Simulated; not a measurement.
# MgO2: one atom moved along a line

The calculation used DFT r2SCAN, scalar-relativistic, plane waves, PAW. Cutoff 500 eV, Γ-centred 6×6×6 k-points, Gaussian smearing of 0.05 eV. No spin polarisation. Energies are free energies at this smearing, counted from the undisturbed cell; pressure is positive in compression.

Zero of the scan (relaxed at this level; it needn't be the usual structure):

```
Mg O
1.0
    -3.15696   -1.82267    3.46195
     3.15696   -1.82267    3.46195
     0.00000    3.64534    3.46195
Mg O
4 8
Direct
  0.00000 0.00000 0.00000
  0.50000 0.50000 0.00000
  0.50000 0.00000 0.50000
  0.00000 0.50000 0.50000
  0.42912 0.42912 0.42912
  0.92912 0.92912 0.42912
  0.92912 0.42912 0.92912
  0.42912 0.92912 0.92912
  0.57088 0.57088 0.57088
  0.07088 0.07088 0.57088
  0.07088 0.57088 0.07088
  0.57088 0.07088 0.07088
```

Atom 5 (O) is moved by x along the Cartesian unit vector (0.000, -0.878, -0.479); the cell and all other atoms stay fixed.

```tsv
x (Å)	ΔE (meV/cell)	force along x on the moved atoms (eV/Å)	pressure (GPa)	gap on the mesh (eV)
-0.6000	1281.6	2.51	3.5	2.75
-0.4800	956.3	2.85	3.0	2.83
-0.3600	613.2	2.79	2.2	2.96
-0.1200	?	1.33	?	3.17
0.0000	0.0	0.00	0.0	3.16
0.2400	442.3	?	0.3	?
0.3600	1116.0	-7.36	1.7	1.80
0.4800	2276.5	-12.35	4.4	1.21
0.6000	4198.5	-20.33	9.0	0.74
```

(1) Give the withheld values.

Answers

(1) ΔE (meV/cell) at x (Å) = -0.1200: 83.9; pressure (GPa) at x (Å) = -0.1200: 0.6; force along x on the moved atoms (eV/Å) at x (Å) = 0.2400: -4.07; gap on the mesh (eV) at x (Å) = 0.2400: 2.41.

Cost: 9 runs of about 3.9 core-minutes in all, on AMD EPYC 9R45 (Zen 5) (shared hosts).